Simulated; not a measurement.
# ZrO2 (P2_1/c): a series of runs, part 2 of 2

The steps go on from the part before.

## Step 4: Single point, revPBE+D3(BJ), 11.26 Å³/atom (volume scaled by 0.96)

Contents of input.yaml:

```yaml
crystal:
  lattice:
    - [5.0791144428, 0.0, 0.0]
    - [0.0, 5.1319900297, 0.0]
    - [-0.836304159, 0.0, 5.184134389]
  atoms:
    - { symbol: Zr, position: [0.2762, 0.4603, 0.709] }
    - { symbol: Zr, position: [0.7238, 0.9603, 0.791] }
    - { symbol: Zr, position: [0.7238, 0.5397, 0.291] }
    - { symbol: Zr, position: [0.2762, 0.0397, 0.209] }
    - { symbol: O, position: [0.0694, 0.1685, 0.8463] }
    - { symbol: O, position: [0.9306, 0.6685, 0.6537] }
    - { symbol: O, position: [0.9306, 0.8315, 0.1537] }
    - { symbol: O, position: [0.0694, 0.3315, 0.3463] }
    - { symbol: O, position: [0.449, 0.7441, 0.9792] }
    - { symbol: O, position: [0.551, 0.2441, 0.5208] }
    - { symbol: O, position: [0.551, 0.2559, 0.0208] }
    - { symbol: O, position: [0.449, 0.7559, 0.4792] }
hamiltonian:
  xc: revpbe
  pseudopotentials: { kind: paw }
  dispersion: d3bj
kpoints:
  mp_grid: { grid: [5, 5, 5] }
scf:
  occupations: { method: fermi_dirac, width: 0.05 }
output:
  forces: true
  stress: true
  eigenvalues: true
```

On the command line:

```sh
$ dft run input.yaml --threads 2 --pin off --max-ram 5120MiB --backend cpu --events-out ev --progress --plain --runs-dir out
```

Wall time 9.8 s (2 threads of Arm Neoverse V1, shared host); peak memory 0.55 GiB.

The run converged. Its results:

```
Free energy            : -21330.6494 eV
Pressure               : 11.5 GPa
Largest force          : 0.319 eV/Å
Band gap on the k mesh : 3.89 eV, indirect (least direct gap 3.93 eV)
```

Caveat: odd divisions of the mesh miss points on the zone boundary, where band edges often lie, so the gap on the mesh can be too wide; the pressure holds a Pulay correction of +0.6 GPa for the finite cutoff; the PAW data sets come from PBE, with cores solved anew for the run's functional, which leaves a small shift of forces and pressure.

## Step 5: Single point, revPBE+D3(BJ), 11.50 Å³/atom (volume scaled by 0.98)

Changes to input.yaml since step 4:

```diff
@@ -2,5 +2,5 @@
   lattice:
-    - [5.0791144428, 0.0, 0.0]
-    - [0.0, 5.1319900297, 0.0]
-    - [-0.836304159, 0.0, 5.184134389]
+    - [5.1141439252, 0.0, 0.0]
+    - [0.0, 5.1673841829, 0.0]
+    - [-0.8420719561, 0.0, 5.2198881698]
   atoms:
```

On the command line:

```sh
$ dft run input.yaml --threads 2 --pin off --max-ram 5120MiB --backend cpu --events-out ev --progress --plain --runs-dir out
```

It took 9.9 s on 2 threads of Arm Neoverse V1, shared host; peak memory 0.55 GiB.

It converged, with:

```yaml
Free_energy: -21330.8035 eV
Pressure: 6.1 GPa
Largest_force: 0.209 eV/Å
Band_gap_on_the_k_mesh: 3.81 eV, indirect (least direct gap 3.86 eV)
```

Caveat: odd divisions of the mesh miss points on the zone boundary, where band edges often lie, so the gap on the mesh can be too wide; the pressure holds a Pulay correction of +0.6 GPa for the finite cutoff; the PAW data sets come from PBE, with cores solved anew for the run's functional, which leaves a small shift of forces and pressure.

## Step 6: Single point, revPBE+D3(BJ), 11.73 Å³/atom

Changes to input.yaml since step 5:

```diff
@@ -2,5 +2,5 @@
   lattice:
-    - [5.1141439252, 0.0, 0.0]
-    - [0.0, 5.1673841829, 0.0]
-    - [-0.8420719561, 0.0, 5.2198881698]
+    - [5.1487, 0.0, 0.0]
+    - [0.0, 5.2023, 0.0]
+    - [-0.8477618041, 0.0, 5.2551587544]
   atoms:
@@ -30 +30,5 @@
   eigenvalues: true
+  write_density: true
+  write_potential: true
+  elf: true
+  volumetric_format: npy
```

Potentials or basis: built-in PAW.

On the command line:

```sh
$ dft run input.yaml --threads 2 --pin off --max-ram 5120MiB --backend cpu --events-out ev --progress --plain --runs-dir out
```

Wall time 14 s (2 threads of Arm Neoverse V1, shared host); peak memory 0.56 GiB.

Results (log left out):

* Free energy: -21330.8669 eV
* Pressure: 1.2 GPa
* Largest force: 0.156 eV/Å
* Band gap on the k mesh: 3.73 eV, indirect (least direct gap 3.79 eV)

Caveat: odd divisions of the mesh miss points on the zone boundary, where band edges often lie, so the gap on the mesh can be too wide; the pressure holds a Pulay correction of +0.6 GPa for the finite cutoff; the PAW data sets come from PBE, with cores solved anew for the run's functional, which leaves a small shift of forces and pressure.

## Step 7: Single point, revPBE+D3(BJ), 11.96 Å³/atom (volume scaled by 1.02)

Changes to input.yaml since step 6:

```diff
@@ -2,5 +2,5 @@
   lattice:
-    - [5.1487, 0.0, 0.0]
-    - [0.0, 5.2023, 0.0]
-    - [-0.8477618041, 0.0, 5.2551587544]
+    - [5.1827983447, 0.0, 0.0]
+    - [0.0, 5.2367533219, 0.0]
+    - [-0.8533762843, 0.0, 5.2899621445]
   atoms:
```

On the command line:

```sh
$ dft run input.yaml --threads 2 --pin off --max-ram 5120MiB --backend cpu --events-out ev --progress --plain --runs-dir out
```

It took 14 s on 2 threads of Arm Neoverse V1, shared host; peak memory 0.57 GiB.

The run converged. Its results:

```yaml
Free_energy: -21330.8482 eV
Pressure: -3.2 GPa
Largest_force: 0.191 eV/Å
Band_gap_on_the_k_mesh: 3.66 eV, indirect (least direct gap 3.72 eV)
```

Caveat: odd divisions of the mesh miss points on the zone boundary, where band edges often lie, so the gap on the mesh can be too wide; the pressure holds a Pulay correction of +0.6 GPa for the finite cutoff; the PAW data sets come from PBE, with cores solved anew for the run's functional, which leaves a small shift of forces and pressure.

## Step 8: Single point, revPBE+D3(BJ), 12.20 Å³/atom (volume scaled by 1.04)

Changes to input.yaml since step 7:

```diff
@@ -2,5 +2,5 @@
   lattice:
-    - [5.1827983447, 0.0, 0.0]
-    - [0.0, 5.2367533219, 0.0]
-    - [-0.8533762843, 0.0, 5.2899621445]
+    - [5.2164538224, 0.0, 0.0]
+    - [0.0, 5.2707591665, 0.0]
+    - [-0.858917844, 0.0, 5.3243135106]
   atoms:
@@ -30,5 +30 @@
   eigenvalues: true
-  write_density: true
-  write_potential: true
-  elf: true
-  volumetric_format: npy
```

On the command line:

```sh
$ dft run input.yaml --threads 2 --pin off --max-ram 5120MiB --backend cpu --events-out ev --progress --plain --runs-dir out
```

Wall time 11 s (2 threads of Arm Neoverse V1, shared host); peak memory 0.57 GiB.

It converged, with:

```yaml
Free_energy: -21330.7555 eV
Pressure: -7.2 GPa
Largest_force: 0.272 eV/Å
Band_gap_on_the_k_mesh: 3.59 eV, indirect (least direct gap 3.65 eV)
```

Caveat: odd divisions of the mesh miss points on the zone boundary, where band edges often lie, so the gap on the mesh can be too wide; the pressure holds a Pulay correction of +0.6 GPa for the finite cutoff; the PAW data sets come from PBE, with cores solved anew for the run's functional, which leaves a small shift of forces and pressure.

## Step 9: Single point, revPBE+D3(BJ), 12.43 Å³/atom (volume scaled by 1.06)

Changes to input.yaml since step 8:

```diff
@@ -2,5 +2,5 @@
   lattice:
-    - [5.2164538224, 0.0, 0.0]
-    - [0.0, 5.2707591665, 0.0]
-    - [-0.858917844, 0.0, 5.3243135106]
+    - [5.2496805388, 0.0, 0.0]
+    - [0.0, 5.3043317861, 0.0]
+    - [-0.8643888058, 0.0, 5.3582272499]
   atoms:
```

Potentials or basis: built-in PAW.

On the command line:

```sh
$ dft run input.yaml --threads 2 --pin off --max-ram 5120MiB --backend cpu --events-out ev --progress --plain --runs-dir out
```

It took 11 s on 2 threads of Arm Neoverse V1, shared host; peak memory 0.58 GiB.

The run converged. Its results:

| Item | Value |
| --- | --- |
| Free energy | -21330.5967 eV |
| Pressure | -10.8 GPa |
| Largest force | 0.362 eV/Å |
| Band gap on the k mesh | 3.52 eV, indirect (least direct gap 3.58 eV) |

Caveat: odd divisions of the mesh miss points on the zone boundary, where band edges often lie, so the gap on the mesh can be too wide; the pressure holds a Pulay correction of +0.6 GPa for the finite cutoff; the PAW data sets come from PBE, with cores solved anew for the run's functional, which leaves a small shift of forces and pressure.

## Step 10: Equation of state, revPBE+D3(BJ)

Potentials or basis: built-in PAW.

This step only gathers the single runs of the series.

What came out:

```
Equilibrium volume                        : 11.79 Å³/atom
Bulk modulus at fixed shape and positions : 228 GPa
Pressure derivative of the bulk modulus   : 4.2
```

Energy against volume, from the lowest point:
```tsv
volume (Å³/atom)	energy (meV/atom)
11.026	39.39
11.261	18.12
11.495	5.28
11.730	0.00
11.965	1.56
12.199	9.28
12.434	22.51
```

Caveat: the potentials were made for another functional, which shifts forces and pressure; the cell was scaled at fixed shape and fractional positions, which overstates the stiffness of a crystal with free parameters, most of all of layers and chains.

## Step 11: Band structure, PBE

Changes to input.yaml since step 9:

```diff
@@ -2,5 +2,5 @@
   lattice:
-    - [5.2496805388, 0.0, 0.0]
-    - [0.0, 5.3043317861, 0.0]
-    - [-0.8643888058, 0.0, 5.3582272499]
+    - [5.1487, 0.0, 0.0]
+    - [0.0, 5.2023, 0.0]
+    - [-0.8477618041, 0.0, 5.2551587544]
   atoms:
@@ -19,9 +19,15 @@
 hamiltonian:
-  xc: revpbe
-  pseudopotentials: { kind: paw }
-  dispersion: d3bj
+  xc: pbe
+  pseudopotentials: { kind: paw, source: jth }
 kpoints:
   mp_grid: { grid: [5, 5, 5] }
+  band_path:
+    path:
+      - [[0.0, 0.0, 0.0], [0.0, 0.0, 0.5], [-0.433986103, 0.0, 0.5714582014], [-0.5, 0.0, 0.5], [-0.5, 0.5, 0.5], [-0.566013897, 0.5, 0.4285417986], [-0.5, 0.5, 0.0], [-0.5, 0.0, 0.0], [-0.566013897, 0.0, 0.4285417986]]
+      - [[-0.433986103, 0.5, 0.5714582014], [0.0, 0.5, 0.5], [0.0, 0.5, 0.0]]
+      - [[0.0, 0.0, 0.5], [0.0, 0.5, 0.5]]
+    npoints: 10
 scf:
   occupations: { method: fermi_dirac, width: 0.05 }
+  n_extra_bands: 30
 output:
@@ -30 +36,2 @@
   eigenvalues: true
+  fatbands: false
```

Potentials or basis: JTH PAW.

On the command line:

```sh
$ dft run input.yaml --threads 2 --pin off --max-ram 5120MiB --backend cpu --events-out ev --progress --plain --runs-dir out
```

Wall time 2.8 min (2 threads of Arm Neoverse V1, shared host); peak memory 3.3 GiB.

Results (log left out):

| Property | Result |
| --- | --- |
| Free energy | -21280.0355 eV |
| Pressure | 4.6 GPa |
| Largest force | 0.138 eV/Å |
| Band gap on the k mesh | 3.69 eV, indirect (least direct gap 3.74 eV) |
| Band gap along the path | 3.67 eV, indirect (least direct gap 3.72 eV) |

Forces on the atoms (eV/Å):
```
Zr  -0.012 -0.111  0.081
Zr   0.012 -0.111 -0.081
Zr   0.012  0.111 -0.081
Zr  -0.012  0.111  0.081
O   -0.049  0.012 -0.073
O    0.049  0.012  0.073
O    0.049 -0.012  0.073
O   -0.049 -0.012 -0.073
O   -0.026 -0.112 -0.034
O    0.026 -0.112  0.034
O    0.026  0.112  0.034
O   -0.026  0.112 -0.034
```

Stress tensor (GPa, compression positive):
```
 4.42  0.00 -0.35
 0.00  4.90  0.00
-0.35  0.00  4.37
```

Levels at the corners of the path, in eV from the valence-band top:
| point | band 44 | band 45 | band 46 | band 47 | band 48 | band 49 | band 50 | band 51 | band 52 | band 53 |
| --- | --- | --- | --- | --- | --- | --- | --- | --- | --- | --- |
| Γ | -0.81 | -0.59 | -0.50 | -0.21 | 0.00 | 4.03 | 4.38 | 4.66 | 4.93 | 5.01 |
| Y | -1.03 | -0.75 | -0.75 | -0.46 | -0.46 | 4.26 | 4.26 | 4.54 | 4.54 | 5.46 |
| H | -1.08 | -0.99 | -0.72 | -0.62 | -0.33 | 3.79 | 3.96 | 4.84 | 4.90 | 5.03 |
| C | -1.22 | -0.93 | -0.93 | -0.47 | -0.47 | 3.86 | 3.86 | 4.90 | 4.90 | 5.12 |
| E | -1.20 | -1.00 | -1.00 | -0.69 | -0.69 | 4.10 | 4.10 | 4.63 | 4.63 | 5.04 |
| M1 | -1.25 | -0.99 | -0.99 | -0.67 | -0.67 | 4.11 | 4.11 | 4.65 | 4.65 | 5.02 |
| A | -1.35 | -0.93 | -0.93 | -0.56 | -0.56 | 4.30 | 4.30 | 4.62 | 4.62 | 5.40 |
| X | -0.87 | -0.71 | -0.55 | -0.41 | -0.07 | 3.67 | 4.54 | 4.58 | 4.76 | 5.18 |
| H1 | -1.08 | -0.99 | -0.72 | -0.62 | -0.33 | 3.79 | 3.96 | 4.84 | 4.90 | 5.03 |
| M | -1.25 | -0.99 | -0.99 | -0.67 | -0.67 | 4.11 | 4.11 | 4.65 | 4.65 | 5.02 |
| D | -0.89 | -0.88 | -0.88 | -0.64 | -0.64 | 4.37 | 4.37 | 4.52 | 4.52 | 5.19 |
| Z | -1.03 | -0.82 | -0.82 | -0.42 | -0.42 | 4.52 | 4.52 | 4.90 | 4.90 | 5.26 |
| Y | -1.03 | -0.75 | -0.75 | -0.46 | -0.46 | 4.26 | 4.26 | 4.54 | 4.54 | 5.46 |
| D | -0.89 | -0.88 | -0.88 | -0.64 | -0.64 | 4.37 | 4.37 | 4.52 | 4.52 | 5.19 |

## Step 12: The runs side by side

```csv
task,level,potentials or basis,U,cutoff (eV),points for each segment of the path,hubbard projectors,double counting,gap on the mesh (eV),pressure (GPa),largest force (eV/Å)
band structure,PBE+U,built-in PAW,Zr d U = 6.2 eV,420,10,ortho-atomic (the default),fll (the default),4.81,12.8,0.26
equation of state,revPBE+D3(BJ),built-in PAW,-,420,-,-,-,-,-,-
band structure,PBE,JTH PAW,-,1380,10,-,-,3.69,4.6,0.14
```

Alike in all rows: no spin polarisation; cell as given; k mesh 5 × 5 × 5; smearing fermi-dirac 0.05 eV.

Caveats: the potentials were made for another functional, which shifts forces and pressure (some runs); the cell was scaled at fixed shape and fractional positions, which overstates the stiffness of a crystal with free parameters, most of all of layers and chains (some runs).

Total energies depend on the potentials used, so only differences within one code and one set of settings carry meaning.

## Step 13: Against experiment

Step 2. Against the measured gap of ZrO2, 5.83 eV (direct; quoted in “The Role of Oxygen Vacancies in Phase Transition and the Optical Absorption Properties within Nanocrystalline ZrO2”, 2024, pmc:11173411), the calculated 4.79 eV is off by -1.04 eV. Spin-orbit coupling on Zr is left out. The value is that of PBE+U, without temperature or zero-point motion.

Step 11. A measured gap of ZrO2 is 5.83 eV (direct; quoted in “The Role of Oxygen Vacancies in Phase Transition and the Optical Absorption Properties within Nanocrystalline ZrO2”, 2024, pmc:11173411); the calculated 3.67 eV misses it by -2.16 eV. Spin-orbit coupling on Zr is left out. The value is that of PBE, without temperature or zero-point motion. Semilocal functionals fall short of measured gaps as a rule.
